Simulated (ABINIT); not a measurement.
## HfS2 in ABINIT: the effect of functional

HfS2:

```
Hf S
1.0
     3.63966    0.00000    0.00000
    -1.81983    3.15204    0.00000
     0.00000    0.00000    6.05556
Hf S
1 2
Direct
  0.00000 0.00000 0.00000
  0.33333 0.66667 0.23605
  0.66667 0.33333 0.76395
```

The cell is a database's computed one.

Alike in all runs:

```yaml
Program: ABINIT 10.8.3 (patched build)
Task: single point
Potentials_or_basis: JTH PAW PBE v2.0
Cutoff: 653 eV
k_mesh: 8 × 8 × 5
Occupations: fermi-dirac, width 0.05 eV
Spin: no spin polarisation
```

Q: One run gave: gap on the mesh 1.14 eV; pressure -1.5 GPa; largest force 0.04 eV/Å. Which functional did it use?
A. RPBE
B. LDA
C. PBE
D. WC
E. AM05

A: D.

| functional | gap on the mesh (eV) | pressure (GPa) | largest force (eV/Å) |
| --- | --- | --- | --- |
| PBE | 1.22 | 1.5 | 0.16 |
| LDA | 1.06 | -4.1 | 0.23 |
| PBEsol | 1.13 | -1.7 | 0.05 |
| RPBE | 1.29 | 3.7 | 0.27 |
| BLYP | 1.25 | 5.3 | 0.38 |
| AM05 | 1.15 | -1.5 | 0.13 |
| revPBE | 1.27 | 3.2 | 0.23 |
| PW91 | 1.21 | 1.3 | 0.14 |
| WC | 1.14 | -1.5 | 0.04 |

Caveats: spin-orbit coupling is left out, which moves the levels of the heavy elements; an odd mesh through Γ misses points on the zone boundary, where band edges often lie; this functional lacks dispersion, which binds the layers, so the pressure and a relaxed spacing across them are unreliable (some runs); the PAW data sets were made with another functional, which shifts forces and pressure a little (some runs).

Timing: 9 timed runs behind this (inputs of 3 atoms) needed 55 to 64 s of wall time each (median 57 s), on one thread of Arm Neoverse V2. Among them: LDA single point, 55 s; BLYP single point, 56 s; revPBE single point, 57 s; WC single point, 58 s; PW91 single point, 61 s; PBEsol single point, 64 s. Launch command: `abinit run.abi > log 2>&1`. The times give a sense of scale, and aren't a controlled comparison. The hosts were shared with other jobs.
